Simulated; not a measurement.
Hf: the effect of functional

Crystal: Hf.

```
CELL_PARAMETERS angstrom
-1.80500 1.80500 1.80500
1.80500 -1.80500 1.80500
1.80500 1.80500 -1.80500
ATOMIC_POSITIONS crystal
Hf 0.00000 0.00000 0.00000
```

This isn't the form of Hf at room conditions, which is hcp.

Alike in all runs:

| Property | Result |
| --- | --- |
| Program | unnamed code |
| Task | band structure |
| Potentials or basis | all-electron LAPW, scalar-relativistic |
| Basis error allowed | 0.001 eV/atom |
| k mesh | 10 × 10 × 10 |
| Occupations | fermi-dirac, width 0.05 eV |
| Spin | no spin polarisation |

```csv
functional,cutoff,pressure (GPa)
PBEsol,213 eV (chosen from the basis error),-9.0
LDA,214 eV (chosen from the basis error),?
r2SCAN,213 eV (chosen from the basis error),-5.5
```

**Question.** What does the run with functional LDA give?

**Answer.** Pressure -12.6 GPa.

Wall times: PBEsol band structure, 6 s; LDA band structure, 6 s; r2SCAN band structure, 7.9 s. They ran on one thread of Arm Neoverse V2. Each time covers all that its run computed. The hosts were shared, so the times are rough. The program was a development build.
